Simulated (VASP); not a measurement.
Write the native input for VASP 6.6.1 that does the following.

| Item | Value |
| --- | --- |
| Task | single point |
| Functional | PBEsol |
| Potentials or basis | VASP PAW PBE potentials, release 64 (Ga_d, Sb) |
| Cutoff | 520 eV |
| k mesh | 9 × 9 × 9 |
| Occupations | gaussian, width 0.1 eV |
| Spin | no spin polarisation |
| Dipole correction | no |
| Further INCAR settings | ALGO = Normal; EDIFF = 1e-06; NBANDS = 16 |

The structure of GaSb lies in POSCAR:

```
GaSb
1.0
    4.1565024009      0.0000000000      0.0000000000
   -2.0782512005      3.5996366701      0.0000000000
    2.0782512005     -1.1998788900      3.5978042039
Ga Sb
1 1
Direct
   -0.0030161667      0.0030161667      0.0090485001
    0.7530161667      0.2469838333      0.7409514999
```

One way to write it, as run:

INCAR

```
ALGO = Normal
EDIFF = 1E-6
ENCUT = 520
GGA = PS
ISIF = 2
ISMEAR = 0
LASPH = True
LCHARG = True
LELF = True
LREAL = False
LVHAR = True
LWAVE = False
NBANDS = 16
NELM = 100
PREC = Accurate
SIGMA = 0.1
```

KPOINTS

```
k-points
0
Gamma
  9 9 9
```

Potentials or basis: VASP PAW PBE potentials, release 64 (Ga_d, Sb).

The run is started by

```bash
$ cat potpaw_PBE.64/Ga_d/POTCAR potpaw_PBE.64/Sb/POTCAR > POTCAR
$ mpirun -np 1 vasp_std > vasp.out
```

It gave:

| Quantity | Value |
| --- | --- |
| Pressure | 3.6 GPa |
| Band gap on the k mesh | 0.10 eV, indirect (least direct gap 0.11 eV) |

Caveat: the PAW data sets were made with another functional, which shifts forces and pressure a little; spin-orbit coupling is left out, which moves the levels of the heavy elements; an odd mesh through Γ misses points on the zone boundary, where band edges often lie.

Run time: 31 s on 1 thread of Intel(R) Xeon(R) Platinum 8488C (Sapphire Rapids), with other jobs on the host, peak memory 0.22 GiB.
